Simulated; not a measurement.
# AlP: what symmetry allows forces and stress to be

```yaml
crystal:
  lattice:
    - [0.00000, 2.68481, 2.68481]
    - [2.63030, 0.05451, 2.63030]
    - [2.68481, 2.68481, 0.00000]
  atoms:
    - { symbol: Al, position: [0.01059, 0.96823, 0.01059] }
    - { symbol: P, position: [0.73941, 0.78177, 0.73941] }
```

These are results of DFT PBE, scalar-relativistic, plane waves, PAW, not measurements.

Cutoff 420 eV; k points 8×8×8 on the computed 2-atom cell (Γ-centred); Gaussian smearing, width 0.02 eV; no spin polarisation.

This distorted cell has space group R3m, with 6 operations.

Task: Without a calculation: in which directions can each atom feel a force?

Result: A force must be left unchanged by every operation that keeps its atom in place, so it lies in the space that those operations leave fixed. Atoms that the group maps onto each other feel forces of one size.
```tsv
atom	site symmetry	operations at the site	equivalent to atom	allowed force (Cartesian)
Al1	3m	6	1	along (0.58, -0.58, 0.58)
P2	3m	6	2	along (0.58, -0.58, 0.58)
```

That leaves 2 independent force components of 6, tied by 1 condition that the forces sum to zero, so 1 remains. A relaxation in this cell that keeps the symmetry moves the atoms in these directions alone.

Task: And the stress tensor?

Result: It must be invariant under the point group, which leaves 2 independent components: xx = yy, xx = zz, yy = zz, yz = xy. Further linear relations between components hold in this frame.

Task: Do the computed values obey this?

Result: Yes. Forces (eV/Å):
```
Al1  0.796 -0.796  0.796
P2  -0.796  0.796 -0.796
```

Stress (GPa, compression positive, xx yy zz yz xz xy): 11.25 11.25 11.25 2.85 -2.85 2.85. The program imposes the same operations on density, forces and stress, so this confirms the analysis and is no independent test of the calculation.

Cost: the PBE single point behind this (2 atoms in its input) took 4.9 s (wall time) on one thread (processor not recorded). Command: `dft run input.yaml --threads 1 --pin off --max-ram 1331MiB --backend cpu --events-out ev --progress --plain --runs-dir out`. The program was a development build.
